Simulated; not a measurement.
**InP: from supercell energies to defect levels (N interstitial)**

Theory: DFT PBE, scalar-relativistic, plane waves, PAW. (420 eV cutoff, 3×3×3 k-mesh, Gaussian smearing of 0.01 eV, collinear spin in charge 0, -2 alone)

Host crystal, relaxed:

```
In P
1.0
     4.20628    0.00000    0.00000
    -2.10314    3.64274    0.00000
     0.00000    0.00000    6.90505
In P
2 2
Direct
  0.66667 0.33333 0.50017
  0.33333 0.66667 0.00017
  0.66667 0.33333 0.87483
  0.33333 0.66667 0.37483
```

The N interstitial was set at (0.000, 0.000, 0.179) of the host cell, in a supercell of 48 sites (1270 Å³), relaxed at fixed cell in each charge q. In charges 0, -1 some atom moved by up to 0.5 Å, so the relaxed defect can differ in kind from the start: near the site, 3 In at 2.72 Å, 3 P at 2.78 Å, 3 P at 3.21 Å became 3 In at 2.42 Å, 3 P at 2.98 Å, 3 P at 3.12 Å (charge 0); 3 In at 2.23 Å (charge -1). The host's Kohn–Sham gap is 0.50 eV and its static dielectric constant 14.2 (mean). For each charge: the supercell's free energy over the neutral one with q electrons exchanged at the valence band top, F(q) − F(0) + qE_v; the image-charge term; and the term that aligns the potential far from the defect with the host's.

```json
{"q": "0", "F(q) − F(0) + qE_v (eV)": "0.000", "image charge (eV)": "0.000", "alignment (eV)": "0.000"}
{"q": "-1", "F(q) − F(0) + qE_v (eV)": "0.654", "image charge (eV)": "0.133", "alignment (eV)": "-0.061"}
{"q": "-2", "F(q) − F(0) + qE_v (eV)": "0.683", "image charge (eV)": "0.531", "alignment (eV)": "-0.182"}
```

Task: Add the terms and find the levels between neighbouring charges, ε(q/q′) = [A(q′) − A(q)]/(q − q′), with and without the two corrections.

Result: A(q): 0.000 eV for 0, 0.726 eV for -1, 1.032 eV for -2.
```csv
level,corrected (eV over E_v),uncorrected (eV)
(0/-1),0.73,0.65
(-1/-2),0.31,0.03
```

As a check, a point charge in a simple cubic cell of this volume has q²αe²/(2εL) = 0.133 q² eV (e² = 14.40 eV Å, α = 2.837, L = 10.83 Å); the shape of the real cell and the anisotropy of ε can change it somewhat. The term grows as q², so it pushes donor levels down and acceptor levels up.

Task: Which of these charges is lowest with the Fermi level at the valence band top, at mid-gap and at the conduction band bottom?

Result: The line A(q) + qE_F that lies lowest gives the charge: 0 at E_F = 0.00 eV, 0 at E_F = 0.25 eV, 0 at E_F = 0.50 eV. The level (0/-1) lies above (-1/-2), so charge -1 is never the lowest: a negative-U pattern, with a direct (0/-2) level at 0.52 eV, outside this gap. (0/-1) falls outside this Kohn–Sham gap, so the change of charge isn't reached within it; the real gap is usually wider and may hold a localised level, while a level that comes from a carrier in the host's bands only marks the band edge and moves with it. In charge -1 the cell has partly filled levels, from a carrier spread over the host's bands, a defect level that the small cell broadens into a band, or a degenerate defect level that the symmetric start can't split, so the levels beside it are doubtful. Charges beyond those computed could lie lower near the band edges.

Task: The neutral defect forms at 4.95 eV with atoms taken from and returned to the elements. What are the formation energies at those three Fermi levels, and what share of sites would hold the defect at 1200 K with E_F at mid-gap, if the host still stood at that temperature?

Result: E_f = E_f(0) + A(q) + qE_F = 4.95, 4.95, 4.95 eV. In the dilute limit the share is exp(−E_f/k_BT) = exp(−4.952/0.1034) = 1.6×10⁻²¹, leaving out degeneracy and vibrational entropy. This is the N-rich limit; a poorer supply of N, or a competing compound of it, raises E_f. The small cell and the narrow Kohn–Sham gap leave errors of tenths of an eV or more, which change the share by orders of magnitude.

The high cost of the neutral interstitial, 4.95 eV, fits the chemistry: nitrogen gives up the very strong bond of N₂, yet its nearest In atoms, at 2.42 Å, are too far away for full In–N bonds. In charge -1 they close in to 2.23 Å, near a normal bond length. This suggests that the added electron goes at least partly into N 2p-derived states, as expected for so electronegative an atom.

The preference for the neutral state throughout the gap is not robust. Without the finite-size terms, charge -2 would be lowest at the conduction band bottom. The inverted level order survives either way, but doesn't establish negative-U behaviour: charge -1 was computed without spin, and a triplet in nearly degenerate p-like levels could lower its energy and weaken or remove the inversion. Nitrogen interstitials in III–V compounds often prefer a split configuration sharing an anion site, which a symmetric start may miss, so the formation energy is probably an upper estimate within this functional.

Cost: 7 of the runs behind this took 4 s to 8.8 min of wall time each (median 2.8 min), on 1 to 4 threads of AMD EPYC 9R45 (Zen 5) or Arm Neoverse N1 (where recorded). Among them: PBE single point (48 atoms), 3.5 min on 4 threads; PBE relaxation (3 runs, 49 atoms), 2.8 to 8.8 min each on 4 threads. Launch command of the longest: `dft run input.yaml --threads 4 --pin off --max-ram 10240MiB --backend cpu --events-out ev --progress --plain --runs-dir out`. Each time covers all that its run computed. Some machines were shared with other jobs. The program was a development build.
